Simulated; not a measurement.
Zone-centre phonons of Al₂Ru: input and output

Computed with DFT PBE, scalar-relativistic, plane waves, PAW.

Launched with:
```bash
dft run input.yaml --threads 2 --pin off --max-ram 7168MiB --backend cpu --events-out ev --progress --plain --runs-dir out
```

Input (bare energies are in eV):
```yaml
crystal:
  lattice:
    - [0.0, 4.0263753631, 4.4177400884]
    - [2.3687797713, 0.0, 4.4177400884]
    - [2.3687797713, 4.0263753631, 0.0]
  atoms:
    - { symbol: Al, position: [0.0790557443, 0.4209442557, 0.0790557443] }
    - { symbol: Al, position: [0.4209442557, 0.0790557443, 0.4209442557] }
    - { symbol: Al, position: [0.1709442557, 0.8290557443, 0.1709442557] }
    - { symbol: Al, position: [0.8290557443, 0.1709442557, 0.8290557443] }
    - { symbol: Ru, position: [0.75, 0.75, 0.75] }
    - { symbol: Ru, position: [0.5, 0.5, 0.5] }
basis:
  ecutwfc: 420
kpoints:
  mp_grid: { grid: [10, 10, 10] }
hamiltonian:
  xc: pbe
scf:
  occupations: { method: gaussian, width: 0.01 }
output:
  eigenvalues: true
phonons:
  method: dfpt
  eigenvectors: true
```

Results section of the output:
```
--- Phonons (Γ-DFPT): 6 representative perturbations + reference, on 282 of 1000 k-points (Σ response iterations 21) ---
  k mesh reduced under 2 symmetry operations, with k and −k counted as one. Each operation leaves every solved displacement unchanged or reverses it
  ASR residual: 4.309e-5 → 0.000e0 eV/Å²; symmetrization residual: 5.300e-6 eV/Å²
  ASR residual per site (eV/Å²): 8.37e-6 8.37e-6 8.37e-6 8.37e-6 4.31e-5 4.31e-5
  Γ frequencies (cm⁻¹): 0.00 0.00 0.00 127.37 173.63 202.78 218.74 231.40 233.92 237.55 258.47 287.98 335.87 340.97 368.92 379.10 402.58 457.01
  non-analytic LO–TO correction: not included (Born effective charges unavailable; polar crystals: no LO–TO splitting at Γ)
```

Time: 2.2 min on 2 threads of Intel(R) Xeon(R) 6975P-C (Granite Rapids), on a shared host, peak memory 2.3 GiB.